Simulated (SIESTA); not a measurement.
# NbTe2 under changes of volume

One of the cells (28.563 Å³/atom); the others are scaled copies at fixed shape and fractional positions:

```xyz
3
Lattice="3.7205 0.0000 0.0000 -1.8602 3.2220 0.0000 0.0000 0.0000 7.1483" Properties=species:S:1:pos:R:3 pbc="T T T"
Te    0.0000    2.1480    1.8183
Te    1.8602    1.0740    5.3300
Nb    0.0000    0.0000    0.0000
```

Measurements of this composition are mostly on another form, of space group No. 12.

```yaml
Program: SIESTA 5.4.2
Functional: LDA
Potentials_or_basis: PseudoDojo 0.4 standard (LDA files)
Basis: DZP (energy shift 0.003 Ry; two zetas on semicore shells)
Grid_cutoff: 800 Ry
Energy_shift: 0.003 Ry
k_mesh: 8 × 8 × 4
Occupations: fermi-dirac, width 0.05 eV
Spin: no spin polarisation
```

```csv
volume (Å³/atom),energy over the lowest point (meV/atom),pressure (GPa),largest force (eV/Å)
26.849,0.85,1.3,0.705
27.421,0.00,-0.7,0.421
27.992,5.75,-2.4,0.158
28.563,?,?,?
29.134,34.25,-5.4,0.310
29.706,55.79,-6.6,0.517
30.277,81.44,-7.7,0.709
```

Problem. What does the run at 28.563 Å³/atom give?

Solution. Energy over the lowest point 17.37 meV/atom; pressure -4.0 GPa; largest force 0.086 eV/Å.

Worked out: A Birch-Murnaghan fit of order 3 (a polynomial in V^(-2/3)) to the other rows has its minimum at 27.20 Å³/atom with B0 = V·E''(V) = 92 GPa and B' = 4.6 at fixed shape and positions, which overstates the stiffness. It gives 17.39 meV/atom at 28.563 Å³/atom, against the run's 17.37, and -dE/dV = -4.0 GPa, against -4.0.

Energies are extrapolated to zero smearing.

Caveats: the basis of atomic orbitals isn't converged, which shifts pressures, moduli and gaps.

Cost: 7 timed runs behind this (LDA single point; inputs of 3 atoms) took 75 to 87 s of wall time each (median 82 s), on one thread of Arm Neoverse V1. Launch command of the longest: `siesta < NbTe2.fdf > NbTe2.out 2>&1`. The hosts were shared, so the times are rough.
